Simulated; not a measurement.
Runs of the program on ScF3. The structure is cubic, space group Pm-3m (No. 221). Conventional cell: a = 4.012 Å, b = 4.012 Å, c = 4.012 Å, α = 90.00°, β = 90.00°, γ = 90.00°. Around Sc (site symmetry m-3m) lie 6 F at 2.01 Å. F (site symmetry 4/mmm) is surrounded by 2 Sc at 2.01 Å.

| task | level | potentials or basis | cell | k mesh | cutoff (eV) | smearing | points for each segment of the path | atoms under strain | gap on the mesh (eV) | pressure (GPa) | V0 of scaled cells (Å³/atom) | B0 (GPa) |
| --- | --- | --- | --- | --- | --- | --- | --- | --- | --- | --- | --- | --- |
| band structure | BPBE | built-in PAW | as given | 7 × 7 × 7 | 420 | fermi-dirac 0.05 eV | 14 | - | 6.38 | 3.9 | - | - |
| elastic constants | PBEsol | built-in PAW | as given | 6 × 6 × 6 | 420 | fixed | - | relaxed | 6.29 | (b) | - | - |
| equation of state | revPBE+D3(BJ) | built-in PAW | as given | 7 × 7 × 7 | 420 | fermi-dirac 0.05 eV | - | - | - | - | (c) | (a) |
| relaxation of cell and atoms | r2SCAN+rVV10 | built-in PAW | relaxed | 7 × 7 × 7 | 500 | fermi-dirac 0.05 eV | - | - | 7.05 | 0.0 | - | - |
| equation of state | PBEsol | PseudoDojo PBEsol | as given | 7 × 7 × 7 | 1143 | fermi-dirac 0.05 eV | - | - | - | - | 16.21 | 97 |

Alike in all rows: no spin polarisation.

Task: Estimate the missing entries.

Result: (a) 88; (b) 0.6; (c) 16.82.

Caveats: the PAW data sets come from PBE, with cores solved anew for the run's functional, which leaves a small shift of forces and pressure (some runs); the potentials were made for another functional, which shifts forces and pressure (some runs); odd divisions of the mesh miss points on the zone boundary, where band edges often lie, so the gap on the mesh can be too wide (some runs); the plane-wave basis is chosen anew once the cell has moved, so the energies of steps on either side of that aren't comparable (some runs).

A k mesh can miss the band edges.

Runs at the PBE level aren't shown here.

Timing: 5 timed runs behind this (inputs of 4 atoms) took 3.9 to 27 s of wall time each (median 10 s), on 2 threads of Arm Neoverse V1. Of these: BPBE band structure, 3.9 s; revPBE+D3(BJ) equation of state, 8.6 s; PBEsol elastic-constant run, 10 s; PBEsol equation of state, 27 s. Each time covers all that its run computed. The hosts were shared, so the times are rough. The program was a development build.
